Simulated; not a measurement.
**Field gradients of CaH4Cl2O2 from run to run**

Cell of run 1: a computed structure from the Materials Project (it need not be an observed phase), atoms as given.

Space group Pbcn (No. 60); a = 5.8986, b = 7.6007, c = 12.1259 Å.

| site | Wyckoff | site symmetry | x | y | z |
| --- | --- | --- | --- | --- | --- |
| Ca | 4c | .2. | 0.0000 | 0.7824 | 0.7500 |
| H5 | 8d | 1 | 0.4013 | 0.7153 | 0.6033 |
| H13 | 8d | 1 | 0.2547 | 0.8510 | 0.5355 |
| Cl | 8d | 1 | 0.7190 | 0.5511 | 0.6351 |
| O | 8d | 1 | 0.2620 | 0.7865 | 0.6055 |

One atom of each set is listed.

All runs are DFT with the program (plane waves and PAW, scalar-relativistic unless spin–orbit coupling is named, Γ-centred meshes, Fermi–Dirac smearing where given) in this cell.

Run 1: PBE, atoms as given; 420 eV, 4×3×2 k-points, smearing 0.02 eV.
Run 2: r2SCAN, atoms as given; 500 eV, 4×3×2 k-points, smearing 0.02 eV.
Run 3: LDA, atoms as given; 420 eV, 4×3×2 k-points, smearing 0.02 eV.

```json
{"run": "1", "Ca V_zz (η)": "-3.19 (0.24)", "H13 V_zz (η)": "3.68 (0.13)", "Cl V_zz (η)": "-3.30 (0.26)", "O V_zz (η)": "-14.86 (0.73)"}
{"run": "2", "Ca V_zz (η)": "?", "H13 V_zz (η)": "?", "Cl V_zz (η)": "?", "O V_zz (η)": "?"}
{"run": "3", "Ca V_zz (η)": "-3.31 (0.22)", "H13 V_zz (η)": "3.73 (0.13)", "Cl V_zz (η)": "-3.28 (0.25)", "O V_zz (η)": "-13.94 (0.73)"}
```

V_zz in 10²¹ V/m²; 4 of the 5 sets of like atoms are followed.

(1) Estimate the row of run 2.

## Answers

(1) Ca: -3.22 (0.24); H13: 3.59 (0.14); Cl: -2.99 (0.18); O: -15.14 (0.74). It lies nearest to run 1, from whose tensors on these sites it differs by 0.34 at most (largest principal value of the difference, on Cl).

The lattice is static: at room temperature water may turn and average the couplings of its hydrogen. In runs 2, 3 the atoms aren't at the calculated equilibrium (largest force 0.55, 0.57 eV/Å).

Time and hardware: 3 timed runs behind this (inputs of 36 atoms) needed 2.2 to 5.1 min of wall time each, on one thread of Arm Neoverse N1. Launch command: `dft run input.yaml --threads 1 --pin off --max-ram 2560MiB --backend cpu --events-out ev --progress --plain --runs-dir out`. The hosts were shared, and the program was a development build.
